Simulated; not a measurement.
# Ge: the effect of target pressure

The system is Ge.

```xyz
4
Lattice="3.9976 0.0000 0.0000 -1.9988 3.4620 0.0000 0.0000 0.0000 6.5994" Properties=species:S:1:pos:R:3 pbc="T T T"
Ge    0.0000    2.3080    6.1843
Ge    1.9988    1.1540    2.8846
Ge    0.0000    2.3080    3.7148
Ge    1.9988    1.1540    0.4151
```

This isn't the form of Ge at room conditions, which is diamond.

Alike in all runs:

```yaml
Program: an electronic-structure code
Task: relaxation of cell and atoms
Functional: PBEsol
Potentials_or_basis: all-electron LAPW, scalar-relativistic
Basis_error_allowed: 0.002 eV/atom
k_mesh: 8 × 8 × 4
Occupations: fermi-dirac, width 0.05 eV
Spin: no spin polarisation
```

Each run relaxes the cell or the atoms first.

```tsv
target pressure	relaxed volume (Å³/atom)
0 GPa	?
5 GPa	21.40
10 GPa	20.37
20 GPa	18.87
30 GPa	17.79
```

**Question.** What does the run with target pressure 0 GPa give?

**Answer.** Relaxed volume 22.82 Å³/atom.

Worked out: In Murnaghan's law V^(-B') rises as a straight line in P. The other rows fit best with B' = 3.9, V0 = 22.74 Å³/atom and B0 = 73 GPa, which gives 22.74 Å³/atom at 0 GPa, against the run's 22.82.

Caveats: the volume moved by over 15 % (some runs).

Timing: 5 timed runs behind this (PBEsol cell relaxation; inputs of 4 atoms) needed 37 to 82 s of wall time each (median 54 s), on 2 threads of Arm Neoverse V2. Launch command: `dft run input.yaml --threads 2 --pin off --max-ram 8192MiB --backend cpu --events-out ev --progress --plain --runs-dir out`. The hosts were shared, and the program was a development build.
